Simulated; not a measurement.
## TiAu under changes of volume

One of the cells (17.588 Å³/atom); the others are scaled copies at fixed shape and fractional positions:

```
CELL_PARAMETERS angstrom
2.98648 0.00000 0.00000
-1.49324 2.58636 0.00000
0.00000 0.00000 4.55402
ATOMIC_POSITIONS crystal
Au 0.33333 0.66667 0.50000
Ti 0.00000 0.00000 0.00000
```

Measurements of this composition are mostly on another form, of space group No. 51.

- Program: an electronic-structure code
- Functional: PBEsol
- Potentials or basis: all-electron LAPW, scalar-relativistic
- Cutoff: 238 eV (chosen from the basis error)
- Basis error allowed: 0.001 eV/atom
- k mesh: 10 × 10 × 6
- Occupations: fermi-dirac, width 0.05 eV
- Spin: no spin polarisation

```csv
volume (Å³/atom),energy over the lowest point (meV/atom),pressure (GPa)
16.533,0.00,1.0
16.884,1.54,-2.1
17.236,9.49,-4.9
17.588,23.06,-7.3
17.940,41.60,-9.4
18.291,64.50,-11.3
18.643,?,?
```

Problem. What does the run at 18.643 Å³/atom give?

Solution. Energy over the lowest point 91.23 meV/atom; pressure -12.9 GPa.

Worked out: A Birch-Murnaghan fit of order 3 (a polynomial in V^(-2/3)) to the other rows has its minimum at 16.63 Å³/atom with B0 = V·E''(V) = 150 GPa and B' = 4.8 at fixed shape and positions, which overstates the stiffness. It gives 91.33 meV/atom at 18.643 Å³/atom, against the run's 91.23, and -dE/dV = -13.0 GPa, against -12.9.

Energies are extrapolated to zero smearing.

Time and hardware: 7 timed runs behind this (PBEsol single point; inputs of 2 atoms) took 34 to 41 s of wall time each (median 37 s), on one thread of Arm Neoverse V2. Launch command: `dft run input.yaml --threads 1 --pin off --max-ram 3072MiB --backend cpu --events-out ev --progress --plain --runs-dir out`. The hosts were shared with other jobs. The program was a development build.
